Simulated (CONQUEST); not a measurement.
# HgSe (F-43m) in CONQUEST: notebook

Runs on HgSe. Level: PBE. Tasks: single point.

All numbers are computed with CONQUEST 1.3; they aren't measurements. Logs are shortened: lines on timing, memory, paths and dates and some standing lists are left out, and cuts for length are marked.

### Step 1. Starting point

It takes space group F-43m (No. 216, cubic). Conventional cell: a = 6.078 Å, b = 6.078 Å, c = 6.078 Å, α = 90.00°, β = 90.00°, γ = 90.00°. Hg (site symmetry -43m) is surrounded by 4 Se at 2.63 Å. Se (site symmetry -43m) is surrounded by 4 Hg at 2.63 Å.

### Step 2. Single point, PBE

Conquest_input reads:

```
IO.Title HgSe
IO.Coordinates coords.dat
IO.FractionalAtomicCoords T
IO.Iprint 2
IO.Iprint_init 1
General.NumberOfSpecies 2
General.PseudopotentialType hamann
AtomMove.TypeOfRun static
AtomMove.FullStress T
Grid.GridCutoff 120
DM.SolutionMethod diagon
Diag.MPMesh T
Diag.GammaCentred T
Diag.MPMeshX 3
Diag.MPMeshY 3
Diag.MPMeshZ 2
Diag.kT 0.00183747
minE.SCTolerance 1e-6
SC.MaxIters 100
IO.AtomChargeOutput T
%block ChemicalSpeciesLabel
1 200.590 Hg
2 78.960 Se
%endblock
```

coords.dat reads:

```
    8.1216555200     0.0000000000     0.0000000000
    0.0000000000     8.1216555200     0.0000000000
    0.0000000000     0.0000000000    11.4857553855
4
  0.0000000000   0.0000000000   0.0000000000 1 T T T
  0.5000000000   0.5000000000   0.5000000000 1 T T T
  0.0000000000   0.5000000000   0.2500000000 2 T T T
  0.5000000000   0.0000000000   0.7500000000 2 T T T
```

Potentials or basis: PseudoDojo NC PBE, SZP, grid cutoff 120 Ha.

Command:

```
$ Conquest
```

Standard output:

```text
Simulation cell dimensions:     8.1217 a0 x     8.1217 a0 x    11.4858 a0

      Atomic coordinates (a0)
         Atom         X         Y         Z  Species
            1    0.0000    0.0000    0.0000        1
            2    4.0608    4.0608    5.7429        1
            3    0.0000    4.0608    2.8714        2
            4    4.0608    0.0000    8.6143        2

         Monkhorst-Pack mesh:   3 x   3 x   2 gamma-centred
        This calculation includes non-local pseudopotentials,
         with a maximum core radius of      6.61936088

    Job title: HgSe
    Job to be run: static calculation

    Ground state search:
      Support functions represented with PAO basis
      1:1 PAO to SF mapping
      Non-spin-polarised electrons
      Solving for the K matrix using diagonalisation
      Using Fermi-Dirac smearing

    Integration grid size:     48 x   48 x   60

    Integration grid spacing:  0.169 a0 x 0.169 a0 x 0.191 a0

    Number of species:  2
    --------------------------------------------------------
    |   #  mass (au)  Charge (e)  SF Rad (a0)  NSF  Label  |
    --------------------------------------------------------
    |   1    200.590      20.000        6.891   13  Hg     |
    |   2     78.960      16.000        6.700   14  Se     |
    --------------------------------------------------------
          SCF tolerance:                 0.00000100
          SCF iterations:               100

    The functional used will be GGA PBE96

           radial cut-off to be used is taken to be max PAO cut-off radius for this species:    6.619361

           greatest ang. mom. for making density from PAOs:  2

           radial cut-off to be used is taken to be max PAO cut-off radius for this species:    6.366323

           greatest ang. mom. for making density from PAOs:  2
    Minimum blocs/proc is     2160. Maximum blocs/proc is     2160
    set_atom_dens: In set_atomic_density, electrons :      72.000000000000
 matrix_size & matrix_size_padH =           54          54

    Screened ion int: energy:    -448.818343460113 Ha

    new_SC_potl: Starting.  Tolerance:  0.10000E-05

    PulayMixSC: Starting Pulay mixing, A_up =  0.500 A_dn =  0.500
    PulayMixSC: Spin non-polarised calculation.
          Harris-Foulkes Energy            :      -575.686068037625887 Ha
          GroundState Energy (E-(1/2)TS)   :      -575.686263536971978 Ha
          Free Energy (E-TS)               :      -575.686459036318183 Ha
          DFT Total Energy                 :      -575.634316826292206 Ha
          Total number of electrons        :        71.999999999997016
    PulayMixSC: Pulay iteration     1 residual:              0.11970E-02
          Harris-Foulkes Energy            :      -575.660060045215005 Ha
          GroundState Energy (E-(1/2)TS)   :      -575.660255037382399 Ha
          Free Energy (E-TS)               :      -575.660450029549679 Ha
          DFT Total Energy                 :      -575.658887263252609 Ha
          Total number of electrons        :        72.000026049753941
    PulayMixSC: Pulay iteration     2 residual:              0.37315E-03
          Harris-Foulkes Energy            :      -575.659250298600227 Ha
          GroundState Energy (E-(1/2)TS)   :      -575.659444838577315 Ha
          Free Energy (E-TS)               :      -575.659639378554289 Ha
          DFT Total Energy                 :      -575.659127541668454 Ha
          Total number of electrons        :        72.000041553233487
    PulayMixSC: Pulay iteration     3 residual:              0.16181E-03
          Harris-Foulkes Energy            :      -575.659152814125946 Ha
          GroundState Energy (E-(1/2)TS)   :      -575.659347076325275 Ha
          Free Energy (E-TS)               :      -575.659541338524491 Ha
          DFT Total Energy                 :      -575.659148813065599 Ha
          Total number of electrons        :        72.000052258193961
    PulayMixSC: Pulay iteration     4 residual:              0.20070E-04
          Harris-Foulkes Energy            :      -575.659149185600654 Ha
          GroundState Energy (E-(1/2)TS)   :      -575.659343531740546 Ha
          Free Energy (E-TS)               :      -575.659537877880553 Ha
          DFT Total Energy                 :      -575.659149158624359 Ha
          Total number of electrons        :        72.000055143276612
    PulayMixSC: Pulay iteration     5 residual:              0.21008E-05
          Harris-Foulkes Energy            :      -575.659149429543049 Ha
          GroundState Energy (E-(1/2)TS)   :      -575.659343772472539 Ha
          Free Energy (E-TS)               :      -575.659538115402029 Ha
          DFT Total Energy                 :      -575.659149424837324 Ha
          Total number of electrons        :        72.000053170262660
    PulayMixSC: Pulay iteration     6 residual:              0.44013E-06
    PulayMixSC: Reached SCF tolerance of  0.44013E-06 after      6 iterations
      | Number of electrons      =        72.000053
      |* band energy as 2Tr[K.H] =       -99.875646293106612 Ha
      |  screened ion-ion energy =      -448.818343460112715 Ha
      |  Ha correction           =         2.140252759833071 Ha
      |  XC correction           =       -29.105428157353334 Ha
      | GS Energy as E-(1/2)TS   =      -575.659343772472539 Ha
      | Free Energy as E-TS      =      -575.659538115402029 Ha
      |* Harris-Foulkes energy   =      -575.659149429543049 Ha
      |* DFT total energy        =      -575.659149424837324 Ha
      |  estimated accuracy      =        -0.000000004705726 Ha

    force: Forces on atoms (Ha/a0)
    force:  Atom   X              Y              Z
    force:     1  -0.0000000000   0.0000000000  -0.0000000000
    force:     2   0.0000000000   0.0000000000  -0.0000000000
    force:     3  -0.0000000000   0.0000000000   0.0000000000
    force:     4   0.0000000000   0.0000000000   0.0000000000

    force: Maximum force :        0.00000000(Ha/a0) on atom         2 in z direction
    force: Force Residual:        0.00000000 Ha/a0
    force: Total stress:         -7.82783786     0.00000000     0.00000000 GPa
                            -0.00000000    -7.82783786     0.00000000
                             0.00000000     0.00000000    -7.26729622
    force: Average pressure:      7.64099065 GPa

    force: Finished force
    get_E_and_F: Change in energy during last step of electronic optimisation: -0.24394E-06

    BIBLIOGRAPHY: Please consider citing the following references in the conquest.bib file

    CONQUEST:         Bowler2002pt, Miyazaki2004, Nakata2020
    Basis:            Bowler2019
    DM:               Bowler:2006xr
    Pseudopotentials: Hamann2013, Bowler2019
    XC functional:    Perdew1996
```

Wall time 18 s (1 thread of Intel Xeon Platinum 8375C at 2.90GHz (Ice Lake), shared host); peak memory 0.52 GiB.

The run converged, but some of its settings lie outside the range that counts as converged, so its numbers aren't taken as properties of the crystal.

What came out:

* Free energy: -15664.4940 eV
* Pressure: 7.6 GPa
* Band gap on the k mesh: none (metal or under the smearing width)
* Mulliken charges: Hg +0.38; Se -0.38 e

Caveat: the k mesh is coarse (spacing up to 0.52 Å⁻¹), so the values aren't converged; the atomic basis is small; Mulliken charges move with the basis; the basis of atomic orbitals isn't converged, which shifts pressures, moduli and gaps; the run breaks the cell's symmetry a little.

### Step 3. Single point, PBE

Conquest_input: that of step 2 with these lines changed.

```diff
@@ -13,5 +13,5 @@
 Diag.GammaCentred T
-Diag.MPMeshX 3
-Diag.MPMeshY 3
-Diag.MPMeshZ 2
+Diag.MPMeshX 4
+Diag.MPMeshY 4
+Diag.MPMeshZ 3
 Diag.kT 0.00183747
```

coords.dat is that of step 2.

Potentials or basis: PseudoDojo NC PBE, SZP, grid cutoff 120 Ha.

Command:

```
$ Conquest
```

It took 19 s on 1 thread of Intel Xeon Platinum 8375C at 2.90GHz (Ice Lake), shared host; peak memory 0.52 GiB.

Results (log left out):

| Quantity | Value |
| --- | --- |
| Free energy | -15664.6023 eV |
| Pressure | 7.3 GPa |
| Band gap on the k mesh | none (metal or under the smearing width) |
| Mulliken charges | Hg +0.39; Se -0.39 e |

Caveat: the k mesh is coarse (spacing up to 0.37 Å⁻¹), so the values aren't converged; the atomic basis is small; Mulliken charges move with the basis; the basis of atomic orbitals isn't converged, which shifts pressures, moduli and gaps; the run breaks the cell's symmetry a little. The run has no spin-orbit coupling, so splittings on Hg are missing.

### Step 4. Single point, PBE

Conquest_input: that of step 3 with these lines changed.

```diff
@@ -13,4 +13,4 @@
 Diag.GammaCentred T
-Diag.MPMeshX 4
-Diag.MPMeshY 4
+Diag.MPMeshX 5
+Diag.MPMeshY 5
 Diag.MPMeshZ 3
```

coords.dat is that of step 3.

Potentials or basis: PseudoDojo NC PBE, SZP, grid cutoff 120 Ha.

Command:

```
$ Conquest
```

Standard output:

```text
Simulation cell dimensions:     8.1217 a0 x     8.1217 a0 x    11.4858 a0

      Atomic coordinates (a0)
         Atom         X         Y         Z  Species
            1    0.0000    0.0000    0.0000        1
            2    4.0608    4.0608    5.7429        1
            3    0.0000    4.0608    2.8714        2
            4    4.0608    0.0000    8.6143        2

         Monkhorst-Pack mesh:   5 x   5 x   3 gamma-centred
        This calculation includes non-local pseudopotentials,
         with a maximum core radius of      6.61936088

    Job title: HgSe
    Job to be run: static calculation

    Ground state search:
      Support functions represented with PAO basis
      1:1 PAO to SF mapping
      Non-spin-polarised electrons
      Solving for the K matrix using diagonalisation
      Using Fermi-Dirac smearing

    Integration grid size:     48 x   48 x   60

    Integration grid spacing:  0.169 a0 x 0.169 a0 x 0.191 a0

    Number of species:  2
    --------------------------------------------------------
    |   #  mass (au)  Charge (e)  SF Rad (a0)  NSF  Label  |
    --------------------------------------------------------
    |   1    200.590      20.000        6.891   13  Hg     |
    |   2     78.960      16.000        6.700   14  Se     |
    --------------------------------------------------------
          SCF tolerance:                 0.00000100
          SCF iterations:               100

    The functional used will be GGA PBE96

           radial cut-off to be used is taken to be max PAO cut-off radius for this species:    6.619361

           greatest ang. mom. for making density from PAOs:  2

           radial cut-off to be used is taken to be max PAO cut-off radius for this species:    6.366323

           greatest ang. mom. for making density from PAOs:  2
    Minimum blocs/proc is     2160. Maximum blocs/proc is     2160
    set_atom_dens: In set_atomic_density, electrons :      72.000000000000
 matrix_size & matrix_size_padH =           54          54

    Screened ion int: energy:    -448.818343460113 Ha

    new_SC_potl: Starting.  Tolerance:  0.10000E-05

    PulayMixSC: Starting Pulay mixing, A_up =  0.500 A_dn =  0.500
    PulayMixSC: Spin non-polarised calculation.
          Harris-Foulkes Energy            :      -575.691004487492592 Ha
          GroundState Energy (E-(1/2)TS)   :      -575.691060285692402 Ha
          Free Energy (E-TS)               :      -575.691116083892325 Ha
          DFT Total Energy                 :      -575.640136847589815 Ha
          Total number of electrons        :        71.999999999997016
    PulayMixSC: Pulay iteration     1 residual:              0.11918E-02
          Harris-Foulkes Energy            :      -575.665374515177859 Ha
          GroundState Energy (E-(1/2)TS)   :      -575.665429832894006 Ha
          Free Energy (E-TS)               :      -575.665485150610152 Ha
          DFT Total Energy                 :      -575.664162611348161 Ha
          Total number of electrons        :        72.000027737527432
    PulayMixSC: Pulay iteration     2 residual:              0.37414E-03
          Harris-Foulkes Energy            :      -575.664534778280540 Ha
          GroundState Energy (E-(1/2)TS)   :      -575.664590338431708 Ha
          Free Energy (E-TS)               :      -575.664645898582990 Ha
          DFT Total Energy                 :      -575.664408735140341 Ha
          Total number of electrons        :        72.000043236402604
    PulayMixSC: Pulay iteration     3 residual:              0.16194E-03
          Harris-Foulkes Energy            :      -575.664433674970837 Ha
          GroundState Energy (E-(1/2)TS)   :      -575.664489317457651 Ha
          Free Energy (E-TS)               :      -575.664544959944465 Ha
          DFT Total Energy                 :      -575.664429489772033 Ha
          Total number of electrons        :        72.000053762588863
    PulayMixSC: Pulay iteration     4 residual:              0.20328E-04
          Harris-Foulkes Energy            :      -575.664431008917063 Ha
          GroundState Energy (E-(1/2)TS)   :      -575.664486625633344 Ha
          Free Energy (E-TS)               :      -575.664542242349626 Ha
          DFT Total Energy                 :      -575.664430983070133 Ha
          Total number of electrons        :        72.000054899559700
    PulayMixSC: Pulay iteration     5 residual:              0.21030E-05
          Harris-Foulkes Energy            :      -575.664430988091794 Ha
          GroundState Energy (E-(1/2)TS)   :      -575.664486604177682 Ha
          Free Energy (E-TS)               :      -575.664542220263570 Ha
          DFT Total Energy                 :      -575.664430983744069 Ha
          Total number of electrons        :        72.000057269777372
    PulayMixSC: Pulay iteration     6 residual:              0.43119E-06
    PulayMixSC: Reached SCF tolerance of  0.43119E-06 after      6 iterations
      | Number of electrons      =        72.000057
      |* band energy as 2Tr[K.H] =       -99.892526160174427 Ha
      |  screened ion-ion energy =      -448.818343460112715 Ha
      |  Ha correction           =         2.152119010292264 Ha
      |  XC correction           =       -29.105695046266728 Ha
      | GS Energy as E-(1/2)TS   =      -575.664486604177682 Ha
      | Free Energy as E-TS      =      -575.664542220263570 Ha
      |* Harris-Foulkes energy   =      -575.664430988091794 Ha
      |* DFT total energy        =      -575.664430983744069 Ha
      |  estimated accuracy      =        -0.000000004347726 Ha

    force: Forces on atoms (Ha/a0)
    force:  Atom   X              Y              Z
    force:     1   0.0000000000   0.0000000000   0.0000000000
    force:     2   0.0000000000   0.0000000000   0.0000000000
    force:     3   0.0000000000   0.0000000000   0.0000000000
    force:     4   0.0000000000   0.0000000000  -0.0000000000

    force: Maximum force :        0.00000000(Ha/a0) on atom         2 in z direction
    force: Force Residual:        0.00000000 Ha/a0
    force: Total stress:         -7.21782889     0.00000000     0.00000000 GPa
                            -0.00000000    -7.21782889    -0.00000000
                             0.00000000    -0.00000000    -7.17517615
    force: Average pressure:      7.20361131 GPa

    force: Finished force
    get_E_and_F: Change in energy during last step of electronic optimisation:  0.20825E-07

    BIBLIOGRAPHY: Please consider citing the following references in the conquest.bib file

    CONQUEST:         Bowler2002pt, Miyazaki2004, Nakata2020
    Basis:            Bowler2019
    DM:               Bowler:2006xr
    Pseudopotentials: Hamann2013, Bowler2019
    XC functional:    Perdew1996
```

It took 19 s on 1 thread of Intel Xeon Platinum 8375C at 2.90GHz (Ice Lake), shared host; peak memory 0.52 GiB.

What came out:

| Property | Result |
| --- | --- |
| Free energy | -15664.6302 eV |
| Pressure | 7.2 GPa |
| Band gap on the k mesh | none (metal or under the smearing width) |
| Mulliken charges | Hg +0.39; Se -0.39 e |

Caveat: the atomic basis is small; Mulliken charges move with the basis; the basis of atomic orbitals isn't converged, which shifts pressures, moduli and gaps. The run has no spin-orbit coupling, so splittings on Hg are missing.

[end of part 1 of 2]
